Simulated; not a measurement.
A plane-wave DFT run (scalar-relativistic PAW potentials unless the input names others): input and command.

```yaml
crystal:
  lattice:
    - [5.6653313024, 0.0, 0.0]
    - [0.0, 5.8038113753, 0.0]
    - [0.0, 0.0, 25.4778074284]
  atoms:
    - { symbol: C, position: [0.25, 0.0, 0.333623685] }
    - { symbol: C, position: [0.25, 0.5, 0.333623685] }
    - { symbol: C, position: [0.75, 0.0, 0.333623685] }
    - { symbol: C, position: [0.75, 0.5, 0.333623685] }
    - { symbol: W, position: [0.0, 0.75, 0.366503595] }
    - { symbol: W, position: [0.0, 0.25, 0.366503595] }
    - { symbol: W, position: [0.5, 0.75, 0.366503595] }
    - { symbol: W, position: [0.5, 0.25, 0.366503595] }
    - { symbol: C, position: [0.25, 0.75, 0.432263415] }
    - { symbol: C, position: [0.25, 0.25, 0.432263415] }
    - { symbol: C, position: [0.75, 0.75, 0.432263415] }
    - { symbol: C, position: [0.75, 0.25, 0.432263415] }
    - { symbol: W, position: [-5.74305e-05, 0.4990020568, 0.465549149] }
    - { symbol: W, position: [-5.22297e-05, 0.0009947615, 0.4655513587] }
    - { symbol: W, position: [0.5000522297, 0.4990052385, 0.4655513587] }
    - { symbol: W, position: [0.5000574305, 0.0009979432, 0.465549149] }
    - { symbol: C, position: [0.249977832, 0.4982289143, 0.5321009326] }
    - { symbol: C, position: [0.250022168, 0.0017710857, 0.5321009326] }
    - { symbol: C, position: [0.7500164942, 0.4986397578, 0.5316803428] }
    - { symbol: C, position: [0.7499835058, 0.0013602422, 0.5316803428] }
    - { symbol: W, position: [-0.0062225358, 0.2499415944, 0.5640759913] }
    - { symbol: W, position: [0.0017556856, 0.7500230271, 0.5613591287] }
    - { symbol: W, position: [0.5062225358, 0.2500584056, 0.5640759913] }
    - { symbol: W, position: [0.4982443144, 0.7499769729, 0.5613591287] }
    - { symbol: "N", position: [0.25, 0.25, 0.6267203702] }
    - { symbol: H, position: [0.2509446658, 0.105422234, 0.649617638] }
    - { symbol: H, position: [0.2490553342, 0.394577766, 0.649617638] }
basis:
  ecutwfc: 420
kpoints:
  mp_grid: { grid: [5, 5, 1] }
hamiltonian:
  xc: pbe
  dispersion: d3bj
  hubbard: { sites: [{ species: C, l: f, u_eff: 30.0 }] }
scf:
  occupations: { method: gaussian, width: 0.1 }
  max_iter: 50
output:
  forces: true
  eigenvalues: true
efield:
  axis: 3
  dipole_correction: true
  ramp_width: 0.04
```

```bash
dft run input.yaml --threads 4 --pin off --max-ram 10240MiB --backend cpu --events-out ev --progress --plain --runs-dir out
```

Q: What is wrong with this input?

A: The program refuses it, because of a U on a shell that isn't there (hamiltonian.hubbard: not typed → {"sites": [{"species": "C", "l": "f", "u_eff": 30.0}]}). Without that key it is accepted.

Abridged log:
```
Error: inconsistent input (hamiltonian.hubbard.sites[].l, hamiltonian.hubbard.sites[].shell): the file of C doesn't list 4f, and it can't be added: PBE doesn't bind the shell 4f of the free atom, whose level lies at +1.13 eV. Type an atom or ion with it (hamiltonian.pseudopotentials.projection_atoms), take another file or name another shell
```